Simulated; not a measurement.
Computed with DFT PBE, scalar-relativistic, plane waves, PAW. All cells share a 420 eV cutoff and Γ-centred k meshes spaced at most about 0.3 Å⁻¹ (about 0.25 or finer for metals, 2π included). No spin polarisation.

Temperature and zero-point effects are left out.

Compare these two cells of CaCd₂P₂, each relaxed at this level.

A.

```yaml
crystal:
  lattice:
    - [4.31240, 0.00000, 0.00000]
    - [-2.15620, 3.73465, 0.00000]
    - [0.00000, 0.00000, 7.06241]
  atoms:
    - { symbol: Ca, position: [0.00000, 0.00000, 0.00000] }
    - { symbol: Cd, position: [0.33333, 0.66667, 0.63896] }
    - { symbol: Cd, position: [0.66667, 0.33333, 0.36104] }
    - { symbol: P, position: [0.33333, 0.66667, 0.23936] }
    - { symbol: P, position: [0.66667, 0.33333, 0.76064] }
```

B.

```yaml
crystal:
  lattice:
    - [-2.06824, 2.06824, 6.58992]
    - [2.06824, -2.06824, 6.58992]
    - [2.06824, 2.06824, -6.58992]
  atoms:
    - { symbol: Ca, position: [0.00000, 0.00000, 0.00000] }
    - { symbol: Cd, position: [0.25000, 0.75000, 0.50000] }
    - { symbol: Cd, position: [0.75000, 0.25000, 0.50000] }
    - { symbol: P, position: [0.61387, 0.61387, 0.00000] }
    - { symbol: P, position: [0.38613, 0.38613, 0.00000] }
```

Question: Which form is favoured at zero pressure, and by what margin per atom?

Answer: A is lower, by 242 meV/atom. A has space group P-3m1 (No. 164), 22.7 Å³/atom and a gap of 0.82 eV on its mesh; B has the ThCr2Si2 type, space group I4/mmm (No. 139), 22.6 Å³/atom and no gap. Counting P atoms around Ca and Cd (those within 1.25 times the shortest such distance or 1.15 times the sum of covalent radii, 1.27 where that leaves under three), A has Ca 6, Cd 4 and B has Ca 8, Cd 4. In A, Ca is surrounded by 6 P at 3.01 Å and 6 Cd at 3.56 Å; Cd has 3 P at 2.63 Å, 1 P at 2.82 Å, 3 Cd at 3.17 Å and 3 Ca at 3.56 Å; P has 3 Cd at 2.63 Å, 1 Cd at 2.82 Å and 3 Ca at 3.01 Å. In B, Ca has 8 P at 3.29 Å; Cd has 4 P at 2.74 Å and 4 Cd at 2.92 Å; P is surrounded by 4 Cd at 2.74 Å, 1 P at 3.00 Å and 4 Ca at 3.29 Å. Origin: A, reached from a cell as deposited in COD, among other starts; B, invented.

Kohn–Sham gaps at this level usually fall short of measured ones. Cells relaxed within their symmetry can be saddle points.
